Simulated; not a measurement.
Input of a run:

The input input.yaml:

```yaml
crystal:
  lattice:
    - [2.1534146819, 1.2432745463, 3.5737473948]
    - [-2.1534146819, 1.2432745463, 3.5737473948]
    - [0.0, -2.4865490925, 3.5737473948]
  atoms:
    - { symbol: Sb, position: [0.5, 0.5, 0.5] }
    - { symbol: Sn, position: [0.0, 0.0, 0.0] }
kpoints:
  mp_grid: { grid: [8, 8, 8] }
  band_path:
    path:
      - [0.0, 0.0, 0.0]
      - [0.5, 0.0, 0.0]
      - [0.5, 0.2473520975, -0.2473520975]
    npoints: 12
scf:
  occupations: { method: fermi_dirac, width: 0.05 }
hamiltonian:
  xc: rpbe
  pseudopotentials: { kind: all_electron, lapw: { basis_error: 0.001 } }
output:
  forces: true
  stress: true
  eigenvalues: true
```

Potentials or basis: all-electron LAPW, scalar-relativistic.

The run is started by

```console
$ dft run input.yaml --threads 1 --pin off --max-ram 3072MiB --backend cpu --events-out ev --progress --plain --runs-dir out
```

Q: Predict the pressure.

A: 3.2 GPa.

Q: Predict the band gap along the path.

A: None (metal or under the smearing width).

Levels at the corners of the path, in eV from the Fermi level:
```
point  band 20  band 21  band 22  band 23  band 24  band 25
    Γ    -2.25    -0.86    -0.67    -0.67     4.65     4.65
    L    -7.96    -0.19    -0.12     0.91     1.00     1.34
   B1    -6.88    -4.21    -4.21     1.05     1.85     5.75
```

Caveat: spin-orbit coupling is left out, which moves the levels of the heavy elements.

Time and hardware: the RPBE band structure behind this (2 atoms in its input) took 9.8 s of wall time on one thread of AMD EPYC 9R45 (Zen 5), with a peak memory of 0.44 GiB. The host was shared with other jobs. The program was a development build.
